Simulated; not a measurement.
# MgTe: response to strain

Aim: deform MgTe (equal xx and yy strain of -1 %) and compute stress, forces and field gradients with LAPW, PAW and all-electron datasets made for the crystal.

Program: an electronic-structure code. Level of theory: DFT PBEsol, scalar-relativistic. These are calculated values, not measurements.

## Step 1: The structure to begin with

Symmetry: P6_3mc, No. 186, hexagonal system. The conventional cell has a = 4.540 Å, b = 4.540 Å, c = 7.395 Å, α = 90.00°, β = 90.00°, γ = 120.00°. Mg (site symmetry 3m) has 4 Te at 2.74 to 2.79 Å as nearest neighbours. Around Te (site symmetry 3m) lie 4 Mg at 2.74 to 2.79 Å.

As a file:

```
Mg Te
1.0
     4.54000    0.00000    0.00000
    -2.27000    3.93176    0.00000
     0.00000    0.00000    7.39500
Mg Te
2 2
Direct
  0.33333 0.66667 0.00000
  0.66667 0.33333 0.50000
  0.33333 0.66667 0.37000
  0.66667 0.33333 0.87000
```

Atoms are numbered in the order of the input: Mg1, Mg2, Te3, Te4.

## Step 2: After the deformation

Space group P6_3mc before, P6_3mc after.

## Step 3: Full-potential LAPW

Input file input.yaml:

```yaml
crystal:
  lattice:
    - [4.4946020006, 0.0, 0.0]
    - [-2.2473010003, 3.8924395124, 0.0]
    - [0.0, 0.0, 7.395]
  atoms:
    - { symbol: Mg, position: [0.3333333333, 0.6666666667, 0.0] }
    - { symbol: Mg, position: [0.6666666667, 0.3333333333, 0.5] }
    - { symbol: Te, position: [0.3333333333, 0.6666666667, 0.37] }
    - { symbol: Te, position: [0.6666666667, 0.3333333333, 0.87] }
kpoints:
  mp_grid: { grid: [9, 9, 5] }
  band_path:
    path:
      - [0.0, 0.0, 0.0]
      - [0.5, 0.0, 0.0]
      - [0.3333333333, 0.3333333333, 0.0]
      - [0.0, 0.0, 0.0]
      - [0.0, 0.0, 0.5]
      - [0.5, 0.0, 0.5]
      - [0.3333333333, 0.3333333333, 0.5]
      - [0.0, 0.0, 0.5]
      - [0.5, 0.0, 0.5]
    npoints: 5
scf:
  occupations: { method: fermi_dirac, width: 0.03 }
hamiltonian:
  xc: pbesol
  pseudopotentials: { kind: all_electron, lapw: { basis_error: 0.0005 } }
output:
  forces: true
  stress: true
  eigenvalues: true
```

The run is started by

```bash
dft run input.yaml --threads 1 --pin off --max-ram 6144MiB --backend cpu --events-out ev --progress --plain --runs-dir out
```

The log of the run:

```text
LAPW: plane waves up to 7.780 Å⁻¹, error target 5.0e-4 eV per atom; small_component_spin mean_spin; Mg in spheres of 1.252 Å, 10 of its electrons in bands, Dirac shells []; Te in spheres of 1.484 Å, 24 of its electrons in bands, Dirac shells []
Engine: dft
Pseudopotentials: kind: all_electron
Pseudopotential: Mg, LAPW, valence charge 10, Koelling and Harmon's equation, gaussian nucleus
Pseudopotential: Te, LAPW, valence charge 24, Koelling and Harmon's equation, gaussian nucleus
Functional definition: PBEsol
  exchange = pbesol_x
  correlation = pbesol_c
Crystal: 4 atoms, lattice volume = 129.375 Å³
Basis set: ecut = 230.60958591257256 eV, 1039 PW (Γ), exchange–correlation at level 2
Bands: 41, of which v1, the nominal top of the filled ones, is band 34 counted from 1 (33 counted from 0)
Symmetry: 12 space group operations
Space group: P63mc (ITA 186), of the structure as read, at distance tolerance 5.1e-5 Å
k-points: 36 of 405 (time reversal used)
Non-local potential: Mg, projectors of the file, none
Non-local potential: Te, projectors of the file, none
Initial density: superposition of atomic densities (chi_scale 0.1, normalization cell, long waves kept (reshape's long-wave potential 0.00 eV rms))
Initial wavefunctions: plane waves of lowest kinetic energy (no species holds an atomic orbital)
Functional: x = pbesol(κ = 0.804, μ = 0.12345679012345678), c = pbesol(β = 0.046)
iter 1 solved again at ethr=1.80e-3 eV; its pass at ethr=1.00e-1 eV (dr2=1.22e0 eV) is discarded
SCF iter   1: F=—  HF=-380494.822032 eV  |F-HF|=—  |Δ(HF+E_count)|=         —  Δρ=2.15e-2  dr2=1.22e0  ethr=1.80e-3  ⟨swp⟩=2.0  Hψ=9713  notcnv=0
preconditioner: auto → Resta (q_TF=auto, 2.451 Å⁻¹)  ε∞=3.0  [insulator: Δε(μ)=2.805 eV  Ē_g=9.268 eV  σ=0.030 eV  W_gap=1.00  n_scr=34 (ndim 8)  ℏωp=13.1 eV  f_vac=0.088  D(μ)=0.00/eV (n_scr^D=0)  ε∞_Penn≈3.0]
SCF iter   2: F=—  HF=-380494.529590 eV  |F-HF|=—  |Δ(HF+E_count)|=   2.92e-1  Δρ=1.18e-2  dr2=3.59e-1  ethr=1.79e-3  ⟨swp⟩=2.0  Hψ=4500  notcnv=0
iter 3 solved again at ethr=4.02e-5 eV; its pass at ethr=5.28e-4 eV (dr2=2.74e-2 eV) is discarded
SCF iter   3: F=—  HF=-380494.468709 eV  |F-HF|=—  |Δ(HF+E_count)|=   6.09e-2  Δρ=3.16e-3  dr2=2.74e-2  ethr=4.02e-5  ⟨swp⟩=2.0  Hψ=7529  notcnv=0
SCF iter   4: F=—  HF=-380494.471781 eV  |F-HF|=—  |Δ(HF+E_count)|=         —  Δρ=5.92e-4  dr2=4.94e-4  ethr=4.02e-5  ⟨swp⟩=2.0  Hψ=4426  notcnv=0
the basis was enlarged: its passes take 388.3 KiB over the memory plan, 1 of 1 planned eigensolver slots
SCF iter   5: F=—  HF=-380494.470308 eV  |F-HF|=—  |Δ(HF+E_count)|=   1.47e-3  Δρ=2.26e-4  dr2=1.17e-4  ethr=7.26e-7  ⟨swp⟩=3.0  Hψ=4513  notcnv=0
SCF iter   6: F=—  HF=-380494.470474 eV  |F-HF|=—  |Δ(HF+E_count)|=   1.66e-4  Δρ=8.94e-5  dr2=2.05e-5  ethr=1.72e-7  ⟨swp⟩=3.0  Hψ=4446  notcnv=0
SCF iter   7: F=—  HF=-380494.470515 eV  |F-HF|=—  |Δ(HF+E_count)|=   4.09e-5  Δρ=2.42e-5  dr2=1.65e-6  ethr=3.02e-8  ⟨swp⟩=3.0  Hψ=4505  notcnv=0
SCF iter   8: F=-380494.470518 eV  HF=-380494.470518 eV  |F-HF|=7.34e-8  |Δ(HF+E_count)|=   3.03e-6  Δρ=5.69e-6  dr2=6.08e-8  ethr=2.43e-9  ⟨swp⟩=3.0  Hψ=4536  notcnv=0
SCF 1 converged in 8 iterations: F = -380494.470518 eV  dr2 = 6.08e-8
NSCF: frozen V_eff on 41 k-points
SCF converged after 8 iterations
Free energy (F): -380494.470518 eV
Harris-Foulkes:  -380494.470518 eV  (|F-HF|=7.34e-8)
Internal energy: -380494.470518 eV  (E = F + TS)
E sigma→0 (E₀):  -380494.470518 eV
Fermi energy:    6.910151 eV
--- Per-component energies (eV) ---
  E_band       = -3098.398567
  E_kinetic    = 401211.017035
  E_xc         = -10296.251140
  E_electrostatic = -771409.236414  (all electrons and nuclei)
  E_smearing   = -0.000000  (= −TS)
  E_closure    = 0.000000  (closes the sum)
  E_atoms      = -380480.728378  (free atoms, spherical and without spin; not in F)
  Σ components = -380494.470518   (vs F -380494.470518, Δ=0.00e0)
  Basis errors (estimates in eV, not in F): energy 2.3e-4 per atom: plane waves 2.1e-4 (1.2e-4 summed), levels above the bands 5.9e-78, relativity 7.5e-9, radial functions 2.0e-5, core shells 6.2e-10; eigenvalues (radial functions only) 4.0e-7; not estimated: angular momenta, meshes, grids; target (lapw.basis_error) 5.0e-4; muffin-tin radii Mg 1.252 Å, Te 1.484 Å
--- Forces (eV/Å), atoms counted from 1 ---
  atom   1  Mg    -0.00000000    -0.00000000    -0.14542075
  atom   2  Mg    -0.00000000     0.00000000    -0.14542075
  atom   3  Te     0.00000000     0.00000000     0.14539731
  atom   4  Te     0.00000000    -0.00000000     0.14539731
  max |Σ_I F_I| component: 4.69e-5 eV/Å
--- Stress (GPa, compression-positive) ---
        1.054516       0.000000       0.000000
       -0.000000       1.054516       0.000000
        0.000000       0.000000       1.518652
  P = ⅓ Tr σ = 1.2092 GPa (12.092 kbar)
--- Band table (eV; the first three rows and the last of 36) ---
  k-point 0: bands = ["-151.9043", "-151.9043", "-102.0120", "-102.0120", "-102.0075", "-102.0075", "-102.0075", "-102.0075", "-69.0869", "-69.0869", "-36.0359", "-36.0359", "-36.0358", "-36.0358", "-36.0340", "-36.0339", "-29.4724", "-29.4720", "-29.4675", "-29.4675", "-29.4674", "-29.4674", "-29.4584", "-29.4584", "-29.4581", "-29.4581", "-4.7952", "-4.1459", "2.1352", "5.1502", "5.1502", "5.5169", "5.6441", "5.6441", "8.1328", "8.7000", "10.9570", "10.9570", "11.2343", "11.9634", "11.9634"]
  k-point 1: bands = ["-151.9043", "-151.9043", "-102.0120", "-102.0120", "-102.0075", "-102.0075", "-102.0075", "-102.0075", "-69.0869", "-69.0869", "-36.0359", "-36.0359", "-36.0359", "-36.0359", "-36.0340", "-36.0339", "-29.4723", "-29.4720", "-29.4675", "-29.4675", "-29.4674", "-29.4674", "-29.4584", "-29.4584", "-29.4581", "-29.4581", "-4.7424", "-4.2197", "2.3657", "4.9417", "5.1929", "5.1929", "5.5919", "5.5919", "8.6654", "8.7989", "10.9701", "10.9701", "11.0551", "11.7492", "11.7492"]
  k-point 2: bands = ["-151.9043", "-151.9043", "-102.0120", "-102.0120", "-102.0075", "-102.0075", "-102.0075", "-102.0075", "-69.0869", "-69.0869", "-36.0359", "-36.0359", "-36.0359", "-36.0359", "-36.0340", "-36.0339", "-29.4722", "-29.4721", "-29.4675", "-29.4675", "-29.4674", "-29.4674", "-29.4583", "-29.4583", "-29.4582", "-29.4582", "-4.5967", "-4.3985", "3.0047", "3.9277", "5.3087", "5.3087", "5.4608", "5.4608", "9.0536", "9.2095", "11.0866", "11.0866", "11.1796", "11.3689", "11.3689"]
  k-point 35: bands = ["-151.9043", "-151.9043", "-102.0120", "-102.0120", "-102.0075", "-102.0075", "-102.0075", "-102.0075", "-69.0869", "-69.0869", "-36.0360", "-36.0360", "-36.0359", "-36.0359", "-36.0339", "-36.0339", "-29.4717", "-29.4717", "-29.4677", "-29.4677", "-29.4675", "-29.4674", "-29.4581", "-29.4580", "-29.4580", "-29.4580", "-3.9715", "-3.9715", "2.5754", "2.5754", "3.4050", "3.7138", "4.8251", "4.8251", "9.5821", "9.5821", "10.0669", "11.0917", "12.3836", "12.3836", "13.0550"]
```

Wall time 91 s (1 thread of Arm Neoverse V1, shared host); peak memory 0.46 GiB.

This run gives: pressure 1.21 GPa; gap 2.49 eV, direct at Γ; largest force 0.145 eV/Å.

## Step 4: Frozen-core PAW

Input file input.yaml:

```yaml
crystal:
  lattice:
    - [4.4946020006, 0.0, 0.0]
    - [-2.2473010003, 3.8924395124, 0.0]
    - [0.0, 0.0, 7.395]
  atoms:
    - { symbol: Mg, position: [0.3333333333, 0.6666666667, 0.0] }
    - { symbol: Mg, position: [0.6666666667, 0.3333333333, 0.5] }
    - { symbol: Te, position: [0.3333333333, 0.6666666667, 0.37] }
    - { symbol: Te, position: [0.6666666667, 0.3333333333, 0.87] }
kpoints:
  mp_grid: { grid: [9, 9, 5] }
scf:
  occupations: { method: fermi_dirac, width: 0.03 }
hamiltonian:
  xc: pbesol
  pseudopotentials: { kind: paw }
output:
  forces: true
  stress: true
  eigenvalues: true
  efg: { contact_densities: true }
```

The run is started by

```bash
dft run input.yaml --threads 1 --pin off --max-ram 6144MiB --backend cpu --events-out ev --progress --plain --runs-dir out
```

The log of the run:

```text
Te: output.efg is read without spin–orbit coupling, which moves field gradients at and beside such atoms by some per cent and up to a factor of two; PAW files take it under magnetization.noncollinear and magnetization.spin_orbit
Engine: dft
Pseudopotentials: kind: paw
Pseudopotential: Mg, paw, valence charge 10, recommended cutoff 420 eV (normal)
Pseudopotential: Te, paw, valence charge 16, recommended cutoff 420 eV (normal)
Functional definition: PBEsol
  exchange = pbesol_x
  correlation = pbesol_c
Crystal: 4 atoms, lattice volume = 129.375 Å³
Basis set: ecut = 420 eV, 2539 PW (Γ), exchange–correlation on 64×64×100 points (8 copies of the dense FFT grid, shifted against one another)
Bands: 32, of which v1, the nominal top of the filled ones, is band 26 counted from 1 (25 counted from 0)
Symmetry: 12 space group operations
Space group: P63mc (ITA 186), of the structure as read, at distance tolerance 5.1e-5 Å
k-points: 36 of 405 (time reversal used)
Non-local potential: Mg, projectors of the file, l = 0: 3, l = 1: 2, l = 2: 1
Non-local potential: Te, projectors of the file, l = 0: 2, l = 1: 2, l = 2: 2, l = 3: 2
PAW form: soft (Blöchl's): semilocal exchange-correlation on the pseudo side does not see the compensation charge
PAW frozen core: Mg, regenerated for the run's functional, and the local potential with it (the file was generated under x = pbe(κ = 0.804, μ = 0.2195149727645171), c = pbe(β = 0.06672455060314922))
PAW frozen core: Te, regenerated for the run's functional, and the local potential with it (the file was generated under x = pbe(κ = 0.804, μ = 0.2195149727645171), c = pbe(β = 0.06672455060314922))
PAW one-centre angular grid: Mg, 110 points (default); XC on 64 Gauss nodes
PAW one-centre angular grid: Te, 590 points (default); XC on 64 Gauss nodes
Initial density: superposition of atomic densities (neutral atoms: chi_scale 0, normalization atom), corrected by the library's trained network
Initial wavefunctions: pseudopotential atomic-orbital guess
Functional: x = pbesol(κ = 0.804, μ = 0.12345679012345678), c = pbesol(β = 0.046)
SCF iter   1: F=—  HF=-17630.417039 eV  |F-HF|=—  |Δ(HF+E_count)|=         —  Δρ=2.17e-3  dr2=7.20e-3  ethr=1.77e-3  ⟨swp⟩=8.1  Hψ=5803  notcnv=0  defer=1
preconditioner: auto → Resta (q_TF=auto, 2.344 Å⁻¹)  ε∞=3.3  [insulator: Δε(μ)=2.485 eV  Ē_g=8.660 eV  σ=0.030 eV  W_gap=1.00  n_scr=34 (ndim 8)  ℏωp=13.1 eV  f_vac=0.098  D(μ)=0.00/eV (n_scr^D=0)  ε∞_Penn≈3.3]
SCF iter   2: F=—  HF=-17630.413524 eV  |F-HF|=—  |Δ(HF+E_count)|=   3.51e-3  Δρ=1.11e-3  dr2=2.18e-3  ethr=1.38e-5  ⟨swp⟩=2.6  Hψ=2392  notcnv=0  defer=46
SCF iter   3: F=—  HF=-17630.413408 eV  |F-HF|=—  |Δ(HF+E_count)|=   1.17e-4  Δρ=2.58e-4  dr2=1.24e-4  ethr=4.20e-6  ⟨swp⟩=3.0  Hψ=2038  notcnv=0  defer=15
automatic band count: iteration 3 solves 31 bands in place of 32: the levels show a gap, and the empty bands left out lie too high to hold charge; the band table lists the bands solved (type scf.n_extra_bands for more)
SCF iter   4: F=—  HF=-17630.413466 eV  |F-HF|=—  |Δ(HF+E_count)|=   5.83e-5  Δρ=9.59e-5  dr2=2.07e-5  ethr=2.38e-7  ⟨swp⟩=2.0  Hψ=1746  notcnv=0  defer=15
SCF iter   5: F=—  HF=-17630.413451 eV  |F-HF|=—  |Δ(HF+E_count)|=   1.47e-5  Δρ=2.80e-5  dr2=1.30e-6  ethr=3.97e-8  ⟨swp⟩=2.0  Hψ=1764  notcnv=0  defer=15
SCF iter   6: F=-17630.413454 eV  HF=-17630.413454 eV  |F-HF|=1.92e-7  |Δ(HF+E_count)|=   2.55e-6  Δρ=6.41e-6  dr2=8.80e-8  ethr=1.92e-10  ⟨swp⟩=6.4  Hψ=5187  notcnv=0
SCF 1 converged in 6 iterations: F = -17630.413454 eV  dr2 = 8.80e-8
SCF converged after 6 iterations
Free energy (F): -17630.413454 eV
Harris-Foulkes:  -17630.413454 eV  (|F-HF|=1.92e-7)
Internal energy: -17630.413454 eV  (E = F + TS)
E sigma→0 (E₀):  -17630.413454 eV
Fermi energy:    5.945995 eV
--- Per-component energies (eV) ---
  E_band       = -1316.396109
  E_kinetic    = 514.867336
  E_local      = -6536.732995  (includes V_loc(G=0)·N_el)
  E_nonlocal   = -421.908022
  E_hartree    = 3114.045139
  E_xc         = -304.663978
  E_vxc        = -283.591932  (∫ρ·V_xc dr)
  E_paw        = -9733.650066  (= ΣΔE_a)
  E_vpaw       = -817.125244  (= ΣTr[D̂ρ^β])
  E_aug_tail   = -0.000430  (compensation charges beyond the density's cutoff)
  E_ewald      = -4263.237794
  E_core_change = 0.867355  (= ΣΔE_core)
  E_smearing   = -0.000000  (= −TS)
  E_closure    = -0.000000  (closes the sum)
  Σ components = -17630.413454   (vs F -17630.413454, Δ=0.00e0)
--- Forces (eV/Å), atoms counted from 1 ---
  atom   1  Mg    -0.00000000    -0.00000000    -0.14548442
  atom   2  Mg    -0.00000000     0.00000000    -0.14548442
  atom   3  Te     0.00000000     0.00000000     0.14545608
  atom   4  Te     0.00000000    -0.00000000     0.14545608
  max |Σ_I F_I| component: 5.67e-5 eV/Å
--- Stress (GPa, compression-positive) ---
        1.061472      -0.000000      -0.000000
        0.000000       1.061472       0.000000
       -0.000000      -0.000000       1.525852
  P = ⅓ Tr σ = 1.2163 GPa (12.163 kbar)
--- PAW observables at the nuclei: V_zz in 10²¹ V/m², potentials from the cell's mean, atoms counted from 1 ---
  atom   1  Mg V_zz =    -0.167720   η = 0.0000   by run symmetry: allowed
            electrostatic potential = -1099.482299 V   contact ρ = 7764.237450 e/Å³
  atom   2  Mg V_zz =    -0.167720   η = 0.0000   by run symmetry: allowed
            electrostatic potential = -1099.482299 V   contact ρ = 7764.237450 e/Å³
  atom   3  Te V_zz =    +1.230667   η = 0.0000   by run symmetry: allowed
            electrostatic potential = -8644.092415 V   contact ρ = 1466620.249501 e/Å³
  atom   4  Te V_zz =    +1.230667   η = 0.0000   by run symmetry: allowed
            electrostatic potential = -8644.092415 V   contact ρ = 1466620.249501 e/Å³
--- Band table (eV; the first three rows and the last of 36) ---
  k-point 0: bands = ["-70.0214", "-70.0213", "-36.9646", "-36.9646", "-36.9646", "-36.9646", "-36.9626", "-36.9625", "-30.4436", "-30.4433", "-30.4384", "-30.4384", "-30.4383", "-30.4383", "-30.4293", "-30.4293", "-30.4289", "-30.4289", "-5.7599", "-5.1105", "1.1717", "4.1865", "4.1865", "4.5530", "4.6803", "4.6803", "7.1682", "7.7359", "9.9964", "9.9964", "10.2735"]
  k-point 1: bands = ["-70.0214", "-70.0213", "-36.9646", "-36.9646", "-36.9646", "-36.9646", "-36.9626", "-36.9625", "-30.4436", "-30.4433", "-30.4384", "-30.4384", "-30.4383", "-30.4383", "-30.4292", "-30.4292", "-30.4290", "-30.4290", "-5.7071", "-5.1843", "1.4022", "3.9779", "4.2292", "4.2292", "4.6282", "4.6282", "7.7007", "7.8347", "10.0094", "10.0094", "10.0934"]
  k-point 2: bands = ["-70.0214", "-70.0213", "-36.9646", "-36.9646", "-36.9646", "-36.9646", "-36.9625", "-36.9625", "-30.4435", "-30.4434", "-30.4384", "-30.4384", "-30.4383", "-30.4383", "-30.4291", "-30.4291", "-30.4290", "-30.4290", "-5.5614", "-5.3632", "2.0411", "2.9640", "4.3451", "4.3451", "4.4971", "4.4971", "8.0895", "8.2450", "10.1258", "10.1258", "10.2162"]
  k-point 35: bands = ["-70.0213", "-70.0213", "-36.9647", "-36.9647", "-36.9647", "-36.9647", "-36.9625", "-36.9625", "-30.4430", "-30.4430", "-30.4387", "-30.4387", "-30.4384", "-30.4383", "-30.4289", "-30.4288", "-30.4288", "-30.4288", "-4.9361", "-4.9361", "1.6120", "1.6120", "2.4414", "2.7502", "3.8613", "3.8613", "8.6186", "8.6186", "9.1050", "10.1296", "11.4182"]
```

Wall time 17 s (1 thread of Arm Neoverse V1, shared host); peak memory 0.41 GiB.


[end of part 1 of 2]
